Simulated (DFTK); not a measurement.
# BaO (Fm-3m) in DFTK: equation of state

Aim: energy against volume of BaO in PBEsol, for its equilibrium volume and stiffness.

Program: DFTK 0.8.2. These are calculated values, not measurements. Logs are shortened: lines on timing, memory, paths and dates and some standing lists are left out, and cuts for length are marked.

### Step 1. The structure

The structure is cubic, space group Fm-3m (No. 225). Conventional cell: a = 5.500 Å, b = 5.500 Å, c = 5.500 Å, α = 90.00°, β = 90.00°, γ = 90.00°. Around Ba (site symmetry m-3m) lie 6 O at 2.75 Å. O (site symmetry m-3m) is surrounded by 6 Ba at 2.75 Å.

### Step 2. Equation of state, PBEsol

Input file run.jl:

```julia
using DFTK
using PseudoPotentialData
using Unitful, UnitfulAtomic
using LinearAlgebra, Printf
include("save.jl")
disable_threading()

# lattice vectors are the columns
lattice = austrip(1u"Å") * [           0.0           2.75           2.75;
                     2.75            0.0           2.75;
                     2.75           2.75            0.0]
symbols   = [:Ba, :O]
positions = [[0.0, 0.0, 0.0],
             [0.5, 0.5, 0.5]]
pseudopotentials = PseudoFamily("dojo.nc.sr.pbesol.v0_4_1.standard.upf")
elements = Dict(s => ElementPsp(s, pseudopotentials) for s in unique(symbols))
atoms    = [elements[s] for s in symbols]

build_model(lattice, positions; symmetries=true) =
    model_DFT(lattice, atoms, positions;
              functionals=PBEsol(),
              temperature=austrip(0.05u"eV"),
              smearing=Smearing.FermiDirac(),
              symmetries)
Ecut  = 42.0  # hartree
kgrid = [8, 8, 8]
tol   = 1e-6
to_GPa = ustrip(uconvert(u"GPa", 1u"hartree/bohr^3"))

results["points"] = []
for scale in [0.94, 0.96, 0.98, 1.0, 1.02, 1.04, 1.06]
    println("\n=== scale = ", scale)
    model = build_model(cbrt(scale) * lattice, positions)
    basis = PlaneWaveBasis(model; Ecut, kgrid)
    t0 = time()
    scfres = self_consistent_field(basis;
                                   tol,
                                   nbandsalg=AdaptiveBands(model; n_bands_converge=13))
    seconds = time() - t0
    @printf "SCF: %d iterations, %.1f s\n" scfres.n_iter seconds
    forces = compute_forces_cart(scfres)
    stress = compute_stresses_cart(scfres)
    @printf "V = %.5f Å^3  F = %.8f Ha  max force = %.5f eV/Å  p = %.4f GPa\n" ustrip(auconvert(u"Å^3", model.unit_cell_volume)) scfres.energies.total ustrip(auconvert(u"eV/Å", maximum(norm, forces))) (-tr(stress) / 3 * to_GPa)
    push!(results["points"], save_scf!(scfres; forces, stress, d=Dict{String,Any}("seconds" => seconds, "n_matvec" => get(scfres, :n_matvec, 0))))
end

# third-order Birch-Murnaghan fit in x = V^(-2/3)
V = [0.94, 0.96, 0.98, 1.0, 1.02, 1.04, 1.06] * abs(det(lattice))
E = [p["total"] for p in results["points"]]
x = V .^ (-2 / 3)
c = [x .^ 0 x x .^ 2 x .^ 3] \ E
Δ = c[3]^2 - 3c[2] * c[4]
if Δ > 0
    x0 = (-c[3] + sqrt(Δ)) / 3c[4]
    B0 = 4 / 9 * x0^(7 / 2) * (2c[3] + 6c[4] * x0)
    @printf "V0 = %.4f Å^3  B0 = %.2f GPa\n" ustrip(auconvert(u"Å^3", x0^(-3 / 2))) B0 * to_GPa
end
```

Potentials or basis: dojo.nc.sr.pbesol.v0_4_1.standard.upf (PBEsol).

Run with:

```console
$ julia --threads=1 run.jl  # save.jl only writes the numbers to a file and isn't shown; printed stress counts tension as positive; times include loading and compiling
```

The log of the run:

```text
=== scale = 0.94
n     Energy            log10(ΔE)   log10(Δρ)   Diag   Δtime
---   ---------------   ---------   ---------   ----   ------
  1   -44.58495620098                   -0.68    4.6    5.20s
  2   -44.68187350507       -1.01       -1.49    2.0    3.39s
  3   -44.68236928551       -3.30       -1.61    2.1    3.21s
  4   -44.68245980903       -4.04       -1.91    1.0    2.59s
  5   -44.68249114245       -4.50       -2.34    1.3    2.69s
  6   -44.68249459845       -5.46       -3.12    1.8    3.01s
  7   -44.68249490644       -6.51       -3.52    2.3    3.19s
  8   -44.68249493919       -7.48       -4.30    1.5    2.73s
  9   -44.68249494122       -8.69       -4.73    2.7    3.34s
 10   -44.68249494132       -9.99       -5.13    1.6    2.83s
[... 62 further cycles ...]
  2   -44.68259520181       -1.01       -1.44    2.1    3.47s
  3   -44.68302645468       -3.37       -1.56    2.1    3.50s
  4   -44.68317644840       -3.82       -1.89    1.0    2.74s
  5   -44.68320926119       -4.48       -2.28    1.3    2.92s
  6   -44.68321380440       -5.34       -3.02    1.7    3.25s
  7   -44.68321418586       -6.42       -3.44    2.1    3.35s
  8   -44.68321424205       -7.25       -4.04    1.5    3.04s
  9   -44.68321424886       -8.17       -4.57    2.3    3.69s
 10   -44.68321424912       -9.57       -5.03    1.7    3.01s
 11   -44.68321424919      -10.17       -6.11    2.1    3.36s
SCF: 11 iterations, 38.7 s
V = 44.08937 Å^3  F = -44.68321425 Ha  max force = 0.00000 eV/Å  p = -3.6671 GPa
V0 = 41.7866 Å^3  B0 = 77.09 GPa
```

Wall time 9.5 min (1 thread of Intel Xeon 6975P-C (Granite Rapids), shared host); peak memory 1.8 GiB.

What came out:

```yaml
Equilibrium_volume: 20.89 Å³/atom
Bulk_modulus: 77 GPa
Pressure_derivative_of_the_bulk_modulus: 4.7
```

Energy against volume, from the lowest point:
```tsv
volume (Å³/atom)	energy (meV/atom)
19.549	23.48
19.965	10.70
20.381	3.06
20.797	0.00
21.213	1.03
21.629	5.73
22.045	13.69
```

Caveat: this release of the barium file is off; the files of the heavy main-group elements may lack f projectors, which makes oxides come out too large.

### Step 3. Single point, PBEsol, 19.55 Å³/atom (volume scaled by 0.94)

run.jl is that of step 2.

Potentials or basis: dojo.nc.sr.pbesol.v0_4_1.standard.upf (PBEsol).

Run with:

```console
$ julia --threads=1 run.jl  # one pass of the loop, scale = 0.94; save.jl only writes the numbers to a file and isn't shown; printed stress counts tension as positive; times include loading and compiling
```

Wall time 40 s (1 thread of Intel Xeon 6975P-C (Granite Rapids), shared host).

Results (log left out):

```
Free energy            : -1215.8726 eV
Pressure               : 6.0 GPa
Band gap on the k mesh : 1.57 eV, direct
```

Caveat: this release of the barium file is off; the files of the heavy main-group elements may lack f projectors, which makes oxides come out too large; spin-orbit coupling is left out, which moves the levels of the heavy elements.

### Step 4. Single point, PBEsol, 19.97 Å³/atom (volume scaled by 0.96)

run.jl is that of step 3.

Run with:

```console
$ julia --threads=1 run.jl  # one pass of the loop, scale = 0.96; save.jl only writes the numbers to a file and isn't shown; printed stress counts tension as positive; times include loading and compiling
```

Run time: 39 s. Hardware: 1 thread of Intel Xeon 6975P-C (Granite Rapids), shared host.

Results (log left out):

- Free energy: -1215.8982 eV
- Pressure: 3.9 GPa
- Band gap on the k mesh: 1.67 eV, direct

Caveat: this release of the barium file is off; the files of the heavy main-group elements may lack f projectors, which makes oxides come out too large; spin-orbit coupling is left out, which moves the levels of the heavy elements.

### Step 5. Single point, PBEsol, 20.38 Å³/atom (volume scaled by 0.98)

run.jl is that of step 4.

Run with:

```console
$ julia --threads=1 run.jl  # one pass of the loop, scale = 0.98; save.jl only writes the numbers to a file and isn't shown; printed stress counts tension as positive; times include loading and compiling
```

Wall time 43 s (1 thread of Intel Xeon 6975P-C (Granite Rapids), shared host).

Results (log left out):

```yaml
Free_energy: -1215.9135 eV
Pressure: 2.0 GPa
Band_gap_on_the_k_mesh: 1.75 eV, direct
```

Caveat: this release of the barium file is off; the files of the heavy main-group elements may lack f projectors, which makes oxides come out too large; spin-orbit coupling is left out, which moves the levels of the heavy elements.

### Step 6. Single point, PBEsol, 20.80 Å³/atom

run.jl is that of step 5.

Potentials or basis: dojo.nc.sr.pbesol.v0_4_1.standard.upf (PBEsol).

Run with:

```console
$ julia --threads=1 run.jl  # one pass of the loop, scale = 1.0; save.jl only writes the numbers to a file and isn't shown; printed stress counts tension as positive; times include loading and compiling
```

Wall time 42 s (1 thread of Intel Xeon 6975P-C (Granite Rapids), shared host).

Results:

```yaml
Free_energy: -1215.9196 eV
Pressure: 0.3 GPa
Band_gap_on_the_k_mesh: 1.83 eV, direct
```

Caveat: this release of the barium file is off; the files of the heavy main-group elements may lack f projectors, which makes oxides come out too large; spin-orbit coupling is left out, which moves the levels of the heavy elements.

### Step 7. Single point, PBEsol, 21.21 Å³/atom (volume scaled by 1.02)

run.jl is that of step 6.

Run with:

```console
$ julia --threads=1 run.jl  # one pass of the loop, scale = 1.02; save.jl only writes the numbers to a file and isn't shown; printed stress counts tension as positive; times include loading and compiling
```

Wall time 42 s (1 thread of Intel Xeon 6975P-C (Granite Rapids), shared host).

Results (log left out):

```yaml
Free_energy: -1215.9175 eV
Pressure: -1.1 GPa
Band_gap_on_the_k_mesh: 1.90 eV, direct
```

Caveat: this release of the barium file is off; the files of the heavy main-group elements may lack f projectors, which makes oxides come out too large; spin-orbit coupling is left out, which moves the levels of the heavy elements.

### Step 8. Single point, PBEsol, 21.63 Å³/atom (volume scaled by 1.04)

run.jl is that of step 7.

Run with:

```console
$ julia --threads=1 run.jl  # one pass of the loop, scale = 1.04; save.jl only writes the numbers to a file and isn't shown; printed stress counts tension as positive; times include loading and compiling
```

It took 39 s on 1 thread of Intel Xeon 6975P-C (Granite Rapids), shared host.

It converged, with:

```
Free energy            : -1215.9081 eV
Pressure               : -2.5 GPa
Band gap on the k mesh : 1.97 eV, direct
```

Caveat: this release of the barium file is off; the files of the heavy main-group elements may lack f projectors, which makes oxides come out too large; spin-orbit coupling is left out, which moves the levels of the heavy elements.

### Step 9. Single point, PBEsol, 22.04 Å³/atom (volume scaled by 1.06)

run.jl is that of step 8.

Potentials or basis: dojo.nc.sr.pbesol.v0_4_1.standard.upf (PBEsol).

Run with:

```console
$ julia --threads=1 run.jl  # one pass of the loop, scale = 1.06; save.jl only writes the numbers to a file and isn't shown; printed stress counts tension as positive; times include loading and compiling
```

Wall time 39 s (1 thread of Intel Xeon 6975P-C (Granite Rapids), shared host).

The run converged. Its results:

- Free energy: -1215.8922 eV
- Pressure: -3.7 GPa
- Band gap on the k mesh: 2.03 eV, direct

Caveat: this release of the barium file is off; the files of the heavy main-group elements may lack f projectors, which makes oxides come out too large; spin-orbit coupling is left out, which moves the levels of the heavy elements.
